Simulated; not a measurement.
Input file of a DFT run on Sr2OsH6 with the program:

```yaml
crystal:
  lattice:
    - [0.0, 3.825955306, 3.825955306]
    - [3.825955306, 0.0, 3.825955306]
    - [3.825955306, 3.825955306, 0.0]
  atoms:
    - { symbol: H, position: [0.77384759, 0.77384759, 0.22615241] }
    - { symbol: H, position: [0.22615241, 0.77384759, 0.22615241] }
    - { symbol: H, position: [0.77384759, 0.22615241, 0.22615241] }
    - { symbol: H, position: [0.22615241, 0.22615241, 0.77384759] }
    - { symbol: H, position: [0.77384759, 0.22615241, 0.77384759] }
    - { symbol: H, position: [0.22615241, 0.77384759, 0.77384759] }
    - { symbol: Os, position: [0.0, 0.0, 0.0] }
    - { symbol: Sr, position: [0.75, 0.75, 0.75] }
    - { symbol: Sr, position: [0.25, 0.25, 0.25] }
basis:
  ecutwfc: 420
  ecutrho_ratio: 4
kpoints:
  mp_grid: { grid: [6, 6, 6] }
hamiltonian:
  xc: pbe
scf:
  occupations: { method: gaussian, width: 0.05 }
output:
  forces: true
  stress: true
  eigenvalues: true
relax:
  f_tol: 0.01
  max_steps: 60
  cell: { stress_tol: 0.04 }
```

Launched as:
```sh
dft run input.yaml --threads 8 --pin off --max-ram 12288MiB --backend cpu --events-out ev --progress --plain --runs-dir out
```

The chain of runs began from a structure of the Materials Project database, expanded in volume; all values here are this work's own. Such entries can be computed or ordered models and not known phases.

What the program printed, in part:

```
Pseudopotentials: kind: paw
Pseudopotential: H, paw, valence charge 1, recommended cutoff 420 eV (normal), H.paw
Pseudopotential: Os, paw, valence charge 16, recommended cutoff 420 eV (normal), Os.paw
Pseudopotential: Sr, paw, valence charge 10, recommended cutoff 420 eV (normal), Sr.paw
Crystal: 9 atoms, lattice volume = 112.008 Å³
Basis set: ecut = 420 eV, 2133 PW (Γ), exchange–correlation on 80×80×80 points (8 copies of the dense FFT grid, shifted against one another)
Bands: 30, of which v1, the nominal top of the filled ones, is band 21 counted from 1 (20 counted from 0)
Symmetry: 48 space group operations
Space group: Fm-3m (ITA 225), of the structure as read, at distance tolerance 4.8e-5 Å
k-points: 16 of 216
Initial density: superposition of atomic densities (neutral atoms: chi_scale 0, normalization atom), corrected by the library's trained network
Initial wavefunctions: pseudopotential atomic-orbital guess
Functional: x = pbe(κ = 0.804, μ = 0.21951), c = pbe(β = 0.06672)
```

SCF trace (energy estimate counted from the last row; the run made several SCF loops, for ionic steps, more bands or searches for a lower state, numbered loop.iteration):
```
iteration   ΔE (eV)  density residual (eV)
      1.1   4.5e-03                1.09e-2
      1.2    -0.006                3.87e-2
      1.3   4.7e-04                4.92e-4
      1.4   2.0e-04                3.06e-4
      1.5   2.5e-04                9.74e-5
      1.6   2.7e-04                8.75e-6
      1.7   2.7e-04                7.95e-7
      1.8   2.7e-04                1.61e-8
      2.1  -2.2e-04                1.27e-3
      2.2  -4.8e-04                2.69e-3
      2.3  -2.7e-05                1.79e-4
      2.4   4.0e-06                5.13e-7
      2.5   6.0e-06                1.43e-8
        …         …                      …
      4.3     0.000                3.58e-9
      4.4     0.000                1.34e-9
      4.5     0.000               7.92e-11
      4.6     0.000               3.86e-11
```

```
SCF converged after 6 iterations
Free energy (F): -18573.393469 eV
E sigma→0 (E₀):  -18573.393469 eV
Fermi energy:    8.124607 eV
--- Forces (eV/Å), atoms counted from 1 ---
  atom   1  H      0.00000000     0.00000000     0.00104081
  atom   2  H      0.00000000    -0.00104081     0.00000000
  atom   3  H     -0.00104081     0.00000000     0.00000000
  atom   4  H      0.00000000     0.00000000    -0.00104081
  atom   5  H      0.00000000     0.00104081     0.00000000
  atom   6  H      0.00104081     0.00000000     0.00000000
  atom   7  Os     0.00000000     0.00000000     0.00000000
  atom   8  Sr     0.00000000     0.00000000     0.00000000
  atom   9  Sr     0.00000000     0.00000000     0.00000000
--- Stress (GPa, compression-positive) ---
       -0.027888       0.000000       0.000000
        0.000000      -0.027888       0.000000
        0.000000       0.000000      -0.027888
  P = ⅓ Tr σ = -0.0279 GPa (-0.279 kbar)
--- Relaxed structure (3 steps of the walk, 3 accepted, 1 SCFs on fresh bases) ---
  F+E_penalty+E_count = -18573.39346857 eV   max|allowed force component| = 1.041e-3 eV/Å   (the final SCF, on the basis selected at the relaxed cell)
  cell:  # Å, volume = 112.0268 Å³
    - [0.00000, 3.82617, 3.82617]
    - [3.82617, 0.00000, 3.82617]
    - [3.82617, 3.82617, 0.00000]
  atoms:
    - { symbol: H, position: [0.77349, 0.77349, 0.22651] }
    - { symbol: H, position: [0.22651, 0.77349, 0.22651] }
    - { symbol: H, position: [0.77349, 0.22651, 0.22651] }
    - { symbol: H, position: [0.22651, 0.22651, 0.77349] }
    - { symbol: H, position: [0.77349, 0.22651, 0.77349] }
    - { symbol: H, position: [0.22651, 0.77349, 0.77349] }
    - { symbol: Os, position: [0.00000, 0.00000, 0.00000] }
    - { symbol: Sr, position: [0.75000, 0.75000, 0.75000] }
    - { symbol: Sr, position: [0.25, 0.25, 0.25] }
```

In short (PBE): final volume 12.45 Å³/atom, energy lowered by 0.0 meV/atom, pressure 0.0 GPa, gap on the mesh 2.41 eV.

It ran for 1.6 s on 8 threads of AMD EPYC 9R45 96-Core Processor (Zen 5) (shared host), peak memory 0.56 GiB.

Total energies depend on the potentials used, so only differences within one code and one set of settings carry meaning.

Semilocal functionals underestimate band gaps, commonly by a third or more. These numbers lack spin–orbit coupling.
